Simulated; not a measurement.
**YSb under changes of volume**

One of the cells (29.647 Å³/atom); the others are scaled copies at fixed shape and fractional positions:

```
CELL_PARAMETERS angstrom
0.00000 3.09500 3.09500
3.09500 0.00000 3.09500
3.09500 3.09500 0.00000
ATOMIC_POSITIONS crystal
Sb 0.00000 0.00000 0.00000
Y 0.50000 0.50000 0.50000
```

```yaml
Program: an electronic-structure code
Functional: PBEsol
Potentials_or_basis: all-electron LAPW, scalar-relativistic
Cutoff: 197 eV (chosen from the basis error)
Basis_error_allowed: 0.0005 eV/atom
k_mesh: 8 × 8 × 8
Occupations: fermi-dirac, width 0.05 eV
Spin: no spin polarisation
```

```tsv
volume (Å³/atom)	energy over the lowest point (meV/atom)	pressure (GPa)
27.868	4.19	1.9
28.461	0.00	0.4
29.054	1.00	-0.9
29.647	6.70	-2.1
30.240	16.63	-3.2
30.833	?	?
31.426	47.57	-5.1
```

Task: What does the run at 30.833 Å³/atom give?

Result: Energy over the lowest point 30.38 meV/atom; pressure -4.2 GPa.

Worked out: A Birch-Murnaghan fit of order 3 (a polynomial in V^(-2/3)) to the other rows has its minimum at 28.64 Å³/atom with B0 = V·E''(V) = 66 GPa and B' = 4.0. It gives 30.38 meV/atom at 30.833 Å³/atom, against the run's 30.38, and -dE/dV = -4.2 GPa, against -4.2.

Energies are extrapolated to zero smearing.

Time and hardware: 7 timed runs behind this (PBEsol single point; inputs of 2 atoms) took 9.5 to 11 s of wall time each (median 9.9 s), on one thread of Intel Xeon Platinum 8375C (Ice Lake). Launch command: `dft run input.yaml --threads 1 --pin off --max-ram 3072MiB --backend cpu --events-out ev --progress --plain --runs-dir out`. The hosts were shared with other jobs. The program was a development build.
